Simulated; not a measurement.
Method: DFT PBE, scalar-relativistic, plane waves, PAW.

Plane waves to 420 eV, a k mesh through Γ of 14×14×10 on the computed 4-atom cell and Gaussian smearing (0.10 eV); no spin polarisation.

```
Li Mg
1.0
     5.41307   -1.70619    0.05439
     5.41307    1.70619    0.05439
    -2.13853    0.00000    4.35252
Li Mg
2 2
Direct
  0.37827 0.37827 0.61288
  0.62173 0.62173 0.38712
  0.11401 0.11401 0.85479
  0.88599 0.88599 0.14521
```

Task: Is this geometry at equilibrium? Which atom feels the largest force?

Result: It isn't. Atom 1 (Li) feels (-0.38, 0.00, 0.10) eV/Å, 0.392 eV/Å in size, and symmetry-related atoms feel the same size.

Task: Give all forces and the stress.

Result:
```
atom Fx Fy Fz
 Li1  -0.379  0.000   0.100
 Li2   0.379  0.000  -0.100
 Mg3   0.087  0.000   0.345
 Mg4  -0.087  0.000  -0.345
```
Stress (GPa, compression positive):
```
 0.45  0.00 -0.25
 0.00  0.78  0.00
-0.25  0.00  0.68
```

The PBE single point behind this (4 atoms in its input) took 26 s of wall time on one thread (processor not recorded). Command: `dft run input.yaml --threads 1 --pin off --max-ram 1331MiB --backend cpu --events-out ev --progress --plain --runs-dir out`. The program was a development build.
